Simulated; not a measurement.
The system is NbPd2.

```
CELL_PARAMETERS angstrom
-1.41761 1.97229 4.22047
1.41761 -1.97229 4.22047
1.41761 1.97229 -4.22047
ATOMIC_POSITIONS crystal
Pd 0.33342 0.33342 0.00000
Pd 0.66658 0.66658 0.00000
Nb 0.00000 0.00000 0.00000
```

The cell comes from a database or a generator and needn't be the stable form of this composition.

A run of the program on this cell left the log below. Logs are shortened: lines on timing, memory, paths and dates and some standing lists are left out, and cuts for length are marked.

```text
Warning: RAYON_NUM_THREADS=2 ignored (pool sized by the plan → 2); use --threads N
basis.fft_grid_basis auto: the FFT boxes are laid along the combinations [[1, 0, 1], [0, 1, 1], [0, 0, 1]] of the cell's own vectors, 3.945, 2.835 and 4.869 Å long. The dense box has 27×20×36 points. Along the cell's own vectors, as sized, it would have 36×36×36, 2.40 times as many. Of the 8 symmetry operations that the crystal satisfies within crystal.symmetry.tolerance (time reversal apart; of a slab, those that keep its plane) the dense box along the cell's own vectors carries 8, and the one as laid loses 6 of those. basis.fft_grid_basis: typed keeps the cell's own vectors: state it where this run's energies or levels are differenced outside the engine with another run's, or held beside a run that keeps those vectors.
Engine: dft, x86_64-unknown-linux-gnu
Pseudopotentials: kind: paw
Pseudopotential: Pd, paw, valence charge 18, recommended cutoff 420 eV (normal), Pd.paw
Pseudopotential: Nb, paw, valence charge 13, recommended cutoff 420 eV (normal), Nb.paw
Functional definition: PBEsol
  exchange = pbesol_x
  correlation = pbesol_c
Crystal: 3 atoms, lattice volume = 47.201 Å³
Basis set: ecut = 420 eV, 941 PW (Γ), FFT grids on a1+a3, a2+a3, a3, exchange–correlation on 54×40×72 points (8 copies of the dense FFT grid, shifted against one another)
Bands: 30, of which v1, the nominal top of the filled ones, is band 25 counted from 1 (24 counted from 0)
Symmetry: 8 space group operations
Space group: Immm (ITA 71), of the structure as read, at distance tolerance 3.6e-5 Å
k-points: 216 of 1331
Non-local potential: Pd, projectors of the file, l = 0: 2, l = 1: 2, l = 2: 2, l = 3: 1
Non-local potential: Nb, projectors of the file, l = 0: 3, l = 1: 2, l = 2: 2, l = 3: 1
PAW form: soft (Blöchl's): semilocal exchange-correlation on the pseudo side does not see the compensation charge
PAW frozen core: Pd, regenerated for the run's functional, and the local potential with it (the file was generated under x = pbe(κ = 0.804, μ = 0.2195149727645171), c = pbe(β = 0.06672455060314922))
PAW frozen core: Nb, regenerated for the run's functional, and the local potential with it (the file was generated under x = pbe(κ = 0.804, μ = 0.2195149727645171), c = pbe(β = 0.06672455060314922))
[... 129 lines left out ...]
  E_vxc        = -637.752960  (∫ρ·V_xc dr)
  E_paw        = -10386.115065  (= ΣΔE_a)
  E_vpaw       = -766.721220  (= ΣTr[D̂ρ^β])
  E_aug_tail   = 0.000404  (compensation charges beyond the density's cutoff)
  E_ewald      = -6777.286547
  E_core_change = 0.793757  (= ΣΔE_core)
  E_smearing   = -0.016498  (= −TS)
  E_closure    = -0.000000  (closes the sum)
  Σ components = -18310.141314   (vs F -18310.141314, Δ=0.00e0)
--- Forces (eV/Å), atoms counted from 1 ---
  atom   1  Pd     0.00000000     0.00000000    -0.00034898
  atom   2  Pd     0.00000000     0.00000000     0.00034898
  atom   3  Nb     0.00000000     0.00000000    -0.00000000
  max |Σ_I F_I| component: 2.52e-29 eV/Å
--- Stress (GPa, compression-positive) ---
       -0.000667       0.000000       0.000000
        0.000000       0.001988       0.000000
        0.000000       0.000000       0.001392
  P = ⅓ Tr σ = 0.0009 GPa (0.009 kbar)
--- Band table (eV; the first three rows and the last of 216) ---
  k-point 0: bands = ["-64.3736", "-64.3336", "-34.7023", "-30.2232", "-30.2051", "-30.0619", "-30.0370", "-29.9721", "-29.9095", "-10.8516", "-10.7834", "-10.1781", "12.8123", "15.3722", "15.9817", "16.2782", "16.4468", "16.8315", "17.1280", "17.1468", "18.1900", "18.2913", "18.3779", "19.0175", "19.4480", "20.1196", "22.7007", "23.5829", "25.6214", "28.3964"]
  k-point 1: bands = ["-64.3712", "-64.3337", "-34.6923", "-30.2177", "-30.2054", "-30.0637", "-30.0401", "-29.9793", "-29.9256", "-10.8407", "-10.7774", "-10.2691", "13.1239", "15.5135", "16.1132", "16.2466", "16.2962", "16.8377", "16.9408", "17.1888", "18.0839", "18.0924", "18.5109", "18.7251", "20.1720", "20.2185", "22.3621", "23.3845", "26.1872", "28.3877"]
  k-point 2: bands = ["-64.3647", "-64.3340", "-34.6653", "-30.2045", "-30.2029", "-30.0722", "-30.0543", "-29.9927", "-29.9671", "-10.8123", "-10.7601", "-10.5075", "13.9263", "15.8347", "15.9012", "16.0782", "16.3215", "16.8650", "16.9155", "17.1369", "17.6719", "18.0923", "18.5328", "19.3530", "20.5764", "20.6091", "21.8025", "22.7884", "27.1690", "28.1933"]
  k-point 215: bands = ["-64.3635", "-64.3414", "-34.6971", "-30.2299", "-30.1311", "-30.1031", "-30.0524", "-29.9922", "-29.9151", "-10.8555", "-10.7700", "-10.2676", "14.5538", "14.9762", "15.0268", "15.4555", "16.0567", "16.6525", "17.1636", "17.7223", "17.9094", "18.5036", "18.6680", "19.3544", "19.6310", "22.2507", "22.4564", "22.8172", "23.1007", "25.2275"]
--- Relaxed structure (6 steps of the walk, 5 accepted, 2 SCFs on fresh bases) ---
  F+E_penalty+E_count = -18310.14131413 eV   max|allowed force component| = 3.490e-4 eV/Å   (the final SCF, on the basis selected at the relaxed cell)
  cell:  # Å, volume = 45.7740 Å³
    - [-1.401824532136841, 1.9567154040262384, 4.171935975385672]
    - [1.401824532136841, -1.9567154040262384, 4.171935975385672]
    - [1.401824532136841, 1.9567154040262384, -4.171935975385672]
  atoms:
    - { symbol: Pd, position: [0.33366171112810034, 0.33366171112810034, 0.0] }
    - { symbol: Pd, position: [0.6663382888718995, 0.6663382888718995, 0.0] }
    - { symbol: Nb, position: [2.6759541005770124e-22, 2.6759541005770124e-22, 0.0] }
```

**Question.** What input gives this log?

**Answer.** Relaxation of cell and atoms with PBEsol, no spin polarisation. The files as run (others can give the same):

input.yaml
```yaml
crystal:
  lattice:
    - [-1.417614195, 1.972290155, 4.22046575]
    - [1.417614195, -1.972290155, 4.22046575]
    - [1.417614195, 1.972290155, -4.22046575]
  atoms:
    - { symbol: Pd, position: [0.33342373, 0.33342373, 0.0] }
    - { symbol: Pd, position: [0.66657627, 0.66657627, 0.0] }
    - { symbol: Nb, position: [0.0, 0.0, 0.0] }
hamiltonian:
  xc: pbesol
  pseudopotentials: { kind: paw }
kpoints:
  mp_grid: { grid: [11, 11, 11] }
scf:
  occupations: { method: fermi_dirac, width: 0.05 }
output:
  forces: true
  stress: true
  eigenvalues: true
relax:
  f_tol: 0.01
  max_steps: 40
  cell: { stress_tol: 0.05 }
```

Potentials or basis: built-in PAW.
Launch:
```console
$ dft run input.yaml --threads 2 --pin off --max-ram 5632MiB --backend cpu --events-out ev --progress --plain --runs-dir out
```

Caveat: the plane-wave basis is chosen anew once the cell has moved, so the energies of steps on either side of that aren't comparable; the PAW data sets come from PBE, with cores solved anew for the run's functional, which leaves a small shift of forces and pressure.

The PBEsol cell relaxation behind this (3 atoms in its input) took 52 s of wall time on 2 threads of Intel Xeon Platinum 8259CL (Skylake/Cascade Lake), with a peak memory of 0.6 GiB. The host was shared, and the program was a development build.
